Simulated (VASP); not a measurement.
A run of VASP 6.6.1 is set up as follows.

INCAR

```
PREC     = Accurate       # precision mode
ENCUT    = 520            # plane-wave cutoff, eV
EDIFF    = 1E-6           # SCF threshold, eV
ISMEAR   = -5             # smearing method
SIGMA    = 0.02           # smearing width, eV
LREAL    = F              # projectors in reciprocal space
LASPH    = T              # aspherical terms in the spheres
NELM     = 60             # most SCF steps
ALGO     = Normal         # electronic algorithm
ISIF     = 2              # what is computed and relaxed
LWAVE    = F              # write WAVECAR
LCHARG   = F              # write CHGCAR
LMAXMIX  = 4              # l up to which the mixer works
METAGGA  = TPSS           # meta-GGA
LMIXTAU  = T            
IVDW     = 13             # dispersion correction
LORBIT   = 11             # projections on sites
NBANDS   = 30             # bands
NEDOS    = 1001           # points of the DOS
```

Contents of TaAl3.cif:

```cif
data_TaAl3
_cell_length_a 3.84120000
_cell_length_b 3.84120000
_cell_length_c 8.54020000
_cell_angle_alpha 90.00000000
_cell_angle_beta 90.00000000
_cell_angle_gamma 90.00000000
_space_group_name_H-M_alt 'I4/mmm'
_space_group_name_Hall '-I 4 2'
_space_group_IT_number 139
loop_
_space_group_symop_operation_xyz
'x,y,z'
'-x,-y,-z'
'-y,x,z'
'y,-x,-z'
'-x,-y,z'
'x,y,-z'
'y,-x,z'
'-y,x,-z'
'x,-y,-z'
'-x,y,z'
'-y,-x,-z'
'y,x,z'
'-x,y,-z'
'x,-y,z'
'y,x,-z'
'-y,-x,z'
'x+1/2,y+1/2,z+1/2'
'-x+1/2,-y+1/2,-z+1/2'
'-y+1/2,x+1/2,z+1/2'
'y+1/2,-x+1/2,-z+1/2'
'-x+1/2,-y+1/2,z+1/2'
'x+1/2,y+1/2,-z+1/2'
'y+1/2,-x+1/2,z+1/2'
'-y+1/2,x+1/2,-z+1/2'
'x+1/2,-y+1/2,-z+1/2'
'-x+1/2,y+1/2,z+1/2'
'-y+1/2,-x+1/2,-z+1/2'
'y+1/2,x+1/2,z+1/2'
'-x+1/2,y+1/2,-z+1/2'
'x+1/2,-y+1/2,z+1/2'
'y+1/2,x+1/2,-z+1/2'
'-y+1/2,-x+1/2,z+1/2'
loop_
_atom_site_label
_atom_site_type_symbol
_atom_site_symmetry_multiplicity
_atom_site_Wyckoff_symbol
_atom_site_fract_x
_atom_site_fract_y
_atom_site_fract_z
_atom_site_occupancy
Ta1 Ta 2 b 0.5000000000 0.5000000000 0.0000000000 1
Al1 Al 4 d 0.5000000000 0.0000000000 0.2500000000 1
Al2 Al 2 a 0.0000000000 0.0000000000 0.0000000000 1
```

Contents of KPOINTS:

```
Automatic mesh
0
Gamma
  7 7 3
```

POSCAR

```
Ta Al
 1.0000000000000000
     3.8412000000000002    0.0000000000000000    0.0000000000000000
     0.0000000000000000    3.8412000000000002    0.0000000000000000
     0.0000000000000000    0.0000000000000000    8.5402000000000005
 Ta  Al 
   2   6
Cartesian
  1.9206000000000001  1.9206000000000001  0.0000000000000000
  0.0000000000000000  0.0000000000000000  4.2701000000000002
  1.9206000000000001  0.0000000000000000  2.1350500000000001
  1.9206000000000001  0.0000000000000000  6.4051500000000008
  0.0000000000000000  1.9206000000000001  2.1350500000000001
  0.0000000000000000  1.9206000000000001  6.4051500000000008
  0.0000000000000000  0.0000000000000000  0.0000000000000000
  1.9206000000000001  1.9206000000000001  4.2701000000000002
```

Potentials or basis: VASP PAW PBE potentials, release 54 (Ta_pv, Al).

The run is started by

```sh
$ ase convert -i cif -o vasp TaAl3.cif POSCAR
$ cat potpaw_PBE.54/Ta_pv/POTCAR potpaw_PBE.54/Al/POTCAR > POTCAR
$ mpirun -np 1 vasp_std > vasp.out
```

**Question.** Predict the dispersion energy per atom.

**Answer.** -0.475 eV.

**Question.** What does it give for the pressure?

**Answer.** -5.3 GPa.

Stress tensor (GPa, compression positive):
```
-5.14  0.00  0.00
 0.00 -5.14  0.00
 0.00  0.00 -5.53
```

Caveat: the PAW data sets were made with another functional, which shifts forces and pressure a little; pairwise dispersion overbinds metals, which lowers pressure and volume; tetrahedron occupations give inexact forces and stress in metals. The run has no spin-orbit coupling, so splittings on Ta are missing.

Cost: the VASP run behind this (8 atoms in its input) took 7.4 min on one MPI rank of AMD EPYC 7R43 (Zen 3). The host was shared with other jobs, which can slow a run.
